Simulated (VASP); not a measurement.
# Ru: 2 changes to a working input (self-consistent run)

Ru, P-3m1 (no. 164), 2 atoms in the cell. RPBE; PAW potentials Ru_pv (PBE set).

The cell is changed on purpose: last atom moved by 0.08 Å along z, cell strained by -1.0% along z.

This input works:

INCAR:
```
GGA = RP
ISMEAR = 0
SIGMA = 0.07
LWAVE = F
LCHARG = F
ISIF = 2
PREC = Accurate
LASPH = T
LREAL = F
ALGO = Normal
EDIFF = 1E-6
NELM = 120
GGA_COMPAT = F
ENCUT = 310
KPAR = 2
NBANDS = 24
ADDGRID = F
```

KPOINTS:
```
Automatic mesh
0
Gamma
  15 15 9
  0 0 0
```

POSCAR:
```
Ru
1.0
    2.7058000000      0.0000000000      0.0000000000
   -1.3529000000      2.3432915376      0.0000000000
    0.0000000000      0.0000000000      4.2390810000
Ru
2
Direct
    0.6666666700      0.3333333300      0.7500000000
    0.3333333300      0.6666666700      0.2686832900
```

Commands:
```
cat potpaw_PBE.64/Ru_pv/POTCAR > POTCAR
mpirun -np 2 vasp_std > vasp.out
```

Change A:

```
- NELM = 120
+ NELM = 5
```

Change B:

```
+ IMIX = 1
+ AMIX = 2.5
+ BMIX = 0.0001
```

How does each of the changed runs end?

## Answer

- A: The electronic loop stops at its limit of 5 steps (NELM) without converging; the working input needs 11. Too few electronic steps.
- B: VASP stops with «ERROR FEXCP: supplied Exchange-correletion table is too small, maximal index : 7073». Mixing far too strong.

NELM ends the electronic loop before EDIFF is reached. The energy and forces of such a run aren't to be used.

Run times: 4 timed runs behind this (inputs of 2 atoms; 2 unconverged or failed) lasted 7.9 s to 39 min of wall time each, on 2 MPI ranks of AMD EPYC 7R43 (Zen 3). Of these: RPBE single point, 16 s; RPBE relaxation, 39 min. The times give a sense of scale, and aren't a controlled comparison. The hosts were shared with other jobs.
